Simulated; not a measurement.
Structure: SrZn₂Sb₂ (started from an entry of an open crystallographic database), at its r2SCAN minimum. Around Sr lie 6 Sb at 3.35 Å; around Zn lie 4 Sb at 2.71–2.79 Å; around Sb lie 4 Zn at 2.71–2.79 Å and 3 Sr at 3.35 Å.

Space group P-3m1 (No. 164). a = 4.518 Å, b = 4.518 Å, c = 7.706 Å, α = 90.00°, β = 90.00°, γ = 120.00°

| atom | site | symmetry | x | y | z |
| --- | --- | --- | --- | --- | --- |
| Sr | 1a | -3m. | 0.0000 | 0.0000 | 0.0000 |
| Zn | 2d | 3m. | 0.3333 | 0.6667 | 0.6336 |
| Sb | 2d | 3m. | 0.3333 | 0.6667 | 0.2720 |

The questions ask for values computed with a plane-wave code on this geometry. The values are computed, non-magnetic, and not measurements.

Question: What gap does LDA give, and where are the band edges?

Answer: LDA gives no gap: the lowest nominally empty band dips 0.46 eV below the top of the last filled one (its bottom at A, the top at Γ), so the cell is a metal or semimetal at this level.

Question: Estimate the gap with PBE on 6×6×4.

Answer: With PBE the bands overlap by 0.35 eV (counted from 1, band 32 peaks at Γ and band 33 bottoms out at Γ–A (0.60 of the way from Γ)): no gap.

Question: What does PBE+SOC give for the gap (6×6×4 mesh)?

Answer: With PBE+SOC the bands overlap by 0.53 eV (counted from 1, band 64 peaks at Γ and band 65 bottoms out at A): no gap. Spin-orbit coupling itself accounts for -0.18 eV.

Only the levels marked +SOC include spin-orbit coupling.
